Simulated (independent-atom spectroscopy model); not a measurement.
SrSnB₂O₆: microprobe k-ratios

Material: SrSnB₂O₆, density 4.552 g/cm³ (from a cell in the Crystallography Open Database). Simulated microprobe data: single-scattering Monte Carlo (8000 tracks, Dirac elastic cross sections, Joy-Luo stopping), k-ratios against notional pure-element standards, absorption on the way out, no fluorescence or Coster-Kronig feeding. H to Be give no line. Absorption of lines under 1 keV comes from tables that are poor there, so their k-ratios are uncertain by tens of per cent; lines near an edge of the matrix are ill-defined too.

Beam 10 keV at normal incidence, take-off angle 40°.

```tsv
line	mass share (%)	k-ratio	k / mass fraction	escaping fraction	mean depth (nm)
Sr Lα	27.0	0.225	0.83	0.85	190
Sn Lα	36.6	0.297	0.81	0.95	160
B Kα	6.7	0.0364	0.55	0.22	220
O Kα	29.6	0.192	0.65	0.43	210
```

Run: 0.46 s of CPU time on 1 thread of Intel(R) Xeon(R) Processor @ 2.60GHz (shared host), peak memory 0.87 GiB. The time includes the standards where they had not yet been cached.
